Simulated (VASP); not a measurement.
# Mn3AgN (Pm-3m) in VASP: notebook, part 2 of 2

VASP 6.6.1. Earlier steps stand in the parts before.

### 3 Band structure, TB-mBJ, collinear spin, ferromagnetic start

Input file POSCAR:

```
Mn3AgN
1.0
    4.0195000000      0.0000000000      0.0000000000
    0.0000000000      4.0195000000      0.0000000000
    0.0000000000      0.0000000000      4.0195000000
Ag Mn N
1 3 1
Direct
    0.0000000000      0.0000000000      0.0000000000
    0.5000000000      0.5000000000      0.0000000000
    0.5000000000      0.0000000000      0.5000000000
    0.0000000000      0.5000000000      0.5000000000
    0.5000000000      0.5000000000      0.5000000000
```

Input file INCAR.step1:

```
SYSTEM = Mn3AgN
PREC     = Accurate       ! precision mode
ENCUT    = 520            ! plane-wave cutoff, eV
EDIFF    = 1E-5           ! SCF threshold, eV
ISMEAR   = -1             ! smearing method
SIGMA    = 0.05           ! smearing width, eV
LREAL    = .FALSE.        ! projectors in reciprocal space
LASPH    = .TRUE.         ! aspherical terms in the spheres
NELM     = 100            ! most SCF steps
ALGO     = Normal         ! electronic algorithm
ISIF     = 2              ! what is computed and relaxed
LWAVE    = .TRUE.         ! write WAVECAR
LCHARG   = .FALSE.        ! write CHGCAR
ISPIN    = 2              ! spin polarisation
MAGMOM   = 0 4 4 4 0      ! initial moments
LORBIT   = 11             ! projections on sites
LMAXMIX  = 4              ! l up to which the mixer works
NBANDS   = 40             ! bands
GGA      = PE             ! functional
```

Input file INCAR.step2:

```
SYSTEM = Mn3AgN
PREC     = Accurate       ! precision mode
ENCUT    = 520            ! plane-wave cutoff, eV
EDIFF    = 1E-7           ! SCF threshold, eV
ISMEAR   = -1             ! smearing method
SIGMA    = 0.05           ! smearing width, eV
LREAL    = .FALSE.        ! projectors in reciprocal space
LASPH    = .TRUE.         ! aspherical terms in the spheres
NELM     = 100            ! most SCF steps
ALGO     = Normal         ! electronic algorithm
ISIF     = 2              ! what is computed and relaxed
LWAVE    = .FALSE.        ! write WAVECAR
LCHARG   = .FALSE.        ! write CHGCAR
ISPIN    = 2              ! spin polarisation
MAGMOM   = 0 4 4 4 0      ! initial moments
LORBIT   = 11             ! projections on sites
LMAXMIX  = 4              ! l up to which the mixer works
METAGGA  = MBJ            ! meta-GGA
NBANDS   = 40             ! bands
ISTART   = 1
```

Input file KPOINTS:

```
regular mesh
0
G
  5 5 5
  0 0 0
```

Input file KPOINTS_OPT:

```
path GXMGRX,MR
10
line-mode
reciprocal
 0.0000000000  0.0000000000  0.0000000000  G
 0.0000000000  0.5000000000  0.0000000000  X

 0.0000000000  0.5000000000  0.0000000000  X
 0.5000000000  0.5000000000  0.0000000000  M

 0.5000000000  0.5000000000  0.0000000000  M
 0.0000000000  0.0000000000  0.0000000000  G

 0.0000000000  0.0000000000  0.0000000000  G
 0.5000000000  0.5000000000  0.5000000000  R

 0.5000000000  0.5000000000  0.5000000000  R
 0.0000000000  0.5000000000  0.0000000000  X

 0.5000000000  0.5000000000  0.0000000000  M
 0.5000000000  0.5000000000  0.5000000000  R
```

Potentials or basis: VASP PAW PBE potentials, release 64 (Ag, Mn_pv, N).

Started as:

```sh
$ cat potpaw_PBE.64/Ag/POTCAR potpaw_PBE.64/Mn_pv/POTCAR potpaw_PBE.64/N/POTCAR > POTCAR
$ cp INCAR.step1 INCAR
$ mpirun -np 1 vasp_std > vasp.out
$ cp INCAR.step2 INCAR
$ mpirun -np 1 vasp_std > vasp.out
```

It took 3.4 min on 1 thread of AMD EPYC 9R45 (Zen 5), shared host; peak memory 0.22 GiB.

It converged, with:

```
Band gap along the path                               : none (metal or under the smearing width)
Net moment                                            : 10.36 μB per cell
Site moments                                          : Ag -0.03; Mn +3.54; N -0.05 μB
Valence electrons inside the program's atomic spheres : Ag 9.92; Mn 11.63; N 3.80
```

Levels at the corners of the path, in eV from the Fermi level:
Spin up:
| point | band 31 | band 32 | band 33 | band 34 | band 35 | band 36 |
| --- | --- | --- | --- | --- | --- | --- |
| Γ | -1.52 | -1.52 | -1.51 | 1.38 | 4.50 | 4.50 |
| X | -1.55 | -1.25 | -1.25 | 1.61 | 2.78 | 5.90 |
| X | -1.55 | -1.25 | -1.25 | 1.61 | 2.78 | 5.90 |
| M | -0.71 | -0.71 | -0.56 | -0.07 | 4.22 | 4.22 |
| M | -0.71 | -0.71 | -0.56 | -0.07 | 4.22 | 4.22 |
| Γ | -1.52 | -1.52 | -1.51 | 1.38 | 4.50 | 4.50 |
| Γ | -1.52 | -1.52 | -1.51 | 1.38 | 4.50 | 4.50 |
| R | -0.28 | -0.28 | -0.28 | 1.08 | 1.08 | 1.08 |
| R | -0.28 | -0.28 | -0.28 | 1.08 | 1.08 | 1.08 |
| X | -1.55 | -1.25 | -1.25 | 1.61 | 2.78 | 5.90 |
| M | -0.71 | -0.71 | -0.56 | -0.07 | 4.22 | 4.22 |
| R | -0.28 | -0.28 | -0.28 | 1.08 | 1.08 | 1.08 |
Spin down:
```
point  band 18  band 19  band 20  band 21  band 22  band 23  band 24  band 25  band 26  band 27
    Γ    -4.78    -4.78    -0.42    -0.42    -0.42     0.37     0.37     1.37     1.37     1.58
    X    -4.39    -3.56    -3.23    -0.76    -0.76    -0.47     1.17     1.18     1.22     1.38
    X    -4.39    -3.56    -3.23    -0.76    -0.76    -0.47     1.17     1.18     1.22     1.38
    M    -4.91    -3.48    -1.91    -1.91    -0.69     0.82     0.82     0.86     0.86     1.50
    M    -4.91    -3.48    -1.91    -1.91    -0.69     0.82     0.82     0.86     0.86     1.50
    Γ    -4.78    -4.78    -0.42    -0.42    -0.42     0.37     0.37     1.37     1.37     1.58
    Γ    -4.78    -4.78    -0.42    -0.42    -0.42     0.37     0.37     1.37     1.37     1.58
    R    -4.98    -3.41    -0.76    -0.76    -0.76     0.85     0.85     0.85     1.04     1.04
    R    -4.98    -3.41    -0.76    -0.76    -0.76     0.85     0.85     0.85     1.04     1.04
    X    -4.39    -3.56    -3.23    -0.76    -0.76    -0.47     1.17     1.18     1.22     1.38
    M    -4.91    -3.48    -1.91    -1.91    -0.69     0.82     0.82     0.86     0.86     1.50
    R    -4.98    -3.41    -0.76    -0.76    -0.76     0.85     0.85     0.85     1.04     1.04
```

Caveat: only a ferromagnetic start was run, and an antiferromagnetic order may lie lower in energy.
